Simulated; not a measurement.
## VOF3: ¹⁷O NMR of the central transition

Cell: a computed structure from the Materials Project (it need not be an observed phase), atoms as given.

```cif
data_VOF3
_symmetry_space_group_name_H-M 'P2_12_12_1'
_symmetry_Int_Tables_number 19
_cell_length_a 5.2268
_cell_length_b 5.8578
_cell_length_c 10.1157
_cell_angle_alpha 90.000
_cell_angle_beta 90.000
_cell_angle_gamma 90.000
loop_
_atom_site_label
_atom_site_type_symbol
_atom_site_symmetry_multiplicity
_atom_site_Wyckoff_symbol
_atom_site_fract_x
_atom_site_fract_y
_atom_site_fract_z
V V 4 a 0.2238 0.1157 0.1042
O O 4 a 0.1188 0.6879 0.5226
F9 F 4 a 0.0068 0.2312 0.2222
F10 F 4 a 0.0476 0.9769 0.7193
F11 F 4 a 0.2864 0.1377 0.5113
```

One atom of each set is listed.

Level of theory: DFT, r2SCAN, plane waves and PAW, scalar-relativistic, 500 eV cutoff, Γ-centred 4×4×2 k-points, Fermi–Dirac smearing 0.02 eV.

¹⁷O has I = 5/2 and Q = -25.58 mb (Pyykkö 2018); at 16.4 T its Larmor frequency is ν₀ = 94.7 MHz. Only the quadrupole interaction is simulated: positions count from each site's isotropic chemical shift, and J coupling is left out, as are shift anisotropy and dipolar coupling, which fast spinning averages.

Question: Simulate the second-order pattern (fast magic-angle spinning, Gaussian broadening 0.01 kHz) of site O (1 V at 1.64 Å; also 1 V at 2.24 Å).

Answer: The calculation gives C_Q = 1.68 MHz and η = 0.80, so ν_Q = 0.252 MHz and the centre of gravity lies at -2.28 ppm (-0.216 kHz).

```json
{"offset (kHz)": "-0.5198", "height": "0"}
{"offset (kHz)": "-0.5022", "height": "0"}
{"offset (kHz)": "-0.4845", "height": "7"}
{"offset (kHz)": "-0.4668", "height": "8"}
{"offset (kHz)": "-0.4492", "height": "14"}
{"offset (kHz)": "-0.4315", "height": "19"}
{"offset (kHz)": "-0.4139", "height": "20"}
{"offset (kHz)": "-0.3962", "height": "21"}
{"offset (kHz)": "-0.3785", "height": "22"}
{"offset (kHz)": "-0.3609", "height": "23"}
{"offset (kHz)": "-0.3432", "height": "24"}
{"offset (kHz)": "-0.3256", "height": "26"}
{"offset (kHz)": "-0.3079", "height": "29"}
{"offset (kHz)": "-0.2902", "height": "32"}
{"offset (kHz)": "-0.2726", "height": "59"}
{"offset (kHz)": "-0.2549", "height": "100"}
{"offset (kHz)": "-0.2373", "height": "81"}
{"offset (kHz)": "-0.2196", "height": "81"}
{"offset (kHz)": "-0.2019", "height": "85"}
{"offset (kHz)": "-0.1843", "height": "63"}
{"offset (kHz)": "-0.1666", "height": "53"}
{"offset (kHz)": "-0.1490", "height": "47"}
{"offset (kHz)": "-0.1313", "height": "42"}
{"offset (kHz)": "-0.1136", "height": "39"}
{"offset (kHz)": "-0.0960", "height": "36"}
{"offset (kHz)": "-0.0783", "height": "34"}
{"offset (kHz)": "-0.0607", "height": "32"}
{"offset (kHz)": "-0.0430", "height": "30"}
{"offset (kHz)": "-0.0254", "height": "29"}
{"offset (kHz)": "-0.0077", "height": "21"}
{"offset (kHz)": "0.0100", "height": "1"}
{"offset (kHz)": "0.0276", "height": "0"}
```

At this cell the r2SCAN pressure is -7 GPa, so with r2SCAN the cell would shrink if it were relaxed. The entry's cell may itself be off. The largest force is 1.7 eV/Å, so the atoms aren't at the calculated equilibrium and relaxing them would move these values.

The run took 68 s of wall time (68 s of CPU time) and 1.3 GiB at its peak, on 1 thread of Intel Xeon 6975P-C (Granite Rapids) (x86_64; 16 cores open to the job, memory cap 2.5 GiB, no GPU), a shared host with a load of 0.4 a core.
